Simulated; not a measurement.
Crystal: CdO2.

```
CELL_PARAMETERS angstrom
3.47623 0.00000 0.00000
-1.73811 3.01050 0.00000
0.00000 0.00000 4.14808
ATOMIC_POSITIONS crystal
Cd 0.00000 0.00000 0.00000
O 0.33333 0.66667 0.24422
O 0.66667 0.33333 0.75578
```

The cell comes from a database or a generator and needn't be the stable form of this composition.

| Property | Result |
| --- | --- |
| Program | unnamed code |
| Task | relaxation of cell and atoms |
| Functional | PBE0 |
| Potentials or basis | built-in PAW |
| Cutoff | 420 eV (not typed: the program's choice for these potentials) |
| k mesh | 6 × 6 × 4 |
| Occupations | fermi-dirac, width 0.05 eV |
| Spin | no spin polarisation |

At the start: volume 14.47 Å³/atom.

**Question.** How do energy, volume and symmetry change on relaxing?

**Answer.** It ends after 10 steps and the volume is 11.91 Å³/atom (-17.7 %); space group P-3m1 (No. 164, to 0.05 Å).

Step by step:
```csv
step,energy change (eV),largest force (eV/Å),volume (Å³)
1,0.0000,0.2644,43.41
2,-0.2190,0.1134,38.85
3,-0.3131,0.1342,36.05
4,-0.3382,0.0348,35.30
5,-0.3393,0.0198,35.90
6,-0.3393,0.0099,35.91
7,-0.3393,0.0002,35.92
8,-0.3273,0.0008,35.92
9,-0.3282,0.0001,35.74
10,-0.3275,0.0001,35.74
```

Final structure:
```yaml
crystal:
  lattice:
    - [3.36398, 0.00000, 0.00000]
    - [-1.68199, 2.91329, 0.00000]
    - [0.00000, 0.00000, 3.64731]
  atoms:
    - { symbol: Cd, position: [0.00000, 0.00000, 0.00000] }
    - { symbol: O, position: [0.33333, 0.66667, 0.28243] }
    - { symbol: O, position: [0.66667, 0.33333, 0.71757] }
```

Caveat: the k mesh is coarse (spacing up to 0.38 Å⁻¹), so the values aren't converged, least of all with exact exchange; the volume moved by over 15 %; the plane-wave basis is chosen anew once the cell has moved, so the energies of steps on either side of that aren't comparable; the pressure holds a Pulay correction of +0.6 GPa for the finite cutoff; the PAW data sets come from PBE, with cores solved anew for the run's functional, which leaves a small shift of forces and pressure.

Cost: the PBE0 cell relaxation behind this (3 atoms in its input) took 3.2 min of wall time on one NVIDIA H100 GPU, with 2 threads of AMD EPYC 7R13 (Zen 3). The host was shared with other jobs. The program was a development build.
